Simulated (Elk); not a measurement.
RbH:

```xyz
2
Lattice="0.0000 3.0185 3.0185 3.0185 0.0000 3.0185 3.0185 3.0185 0.0000" Properties=species:S:1:pos:R:3 pbc="T T T"
Rb    0.0000    0.0000    0.0000
H     3.0185    3.0185    3.0185
```

Base run:

- Program: Elk 11.2.3 (patched build)
- Functional: TB-mBJ
- Potentials or basis: APW+lo
- rgkmax: 8
- k mesh: 8 × 8 × 8
- Occupations: fermi-dirac, width 0.05 eV
- Spin: no spin polarisation

Its results: band gap on the k mesh 5.40 eV, direct.

The run is repeated on the same cell with these changes: functional from TB-mBJ to PBEsol. What comes out?

Band gap on the k mesh 2.73 eV, direct.

Caveats: this is a model potential without an energy functional, so only levels have meaning (some runs).

Wall time of the runs with 2 atoms in the input: PBEsol band structure, 19 s; TB-mBJ band structure, 45 s. They ran on 2 threads of Arm Neoverse V2. This isn't a like-for-like benchmark. The hosts were shared with other jobs.
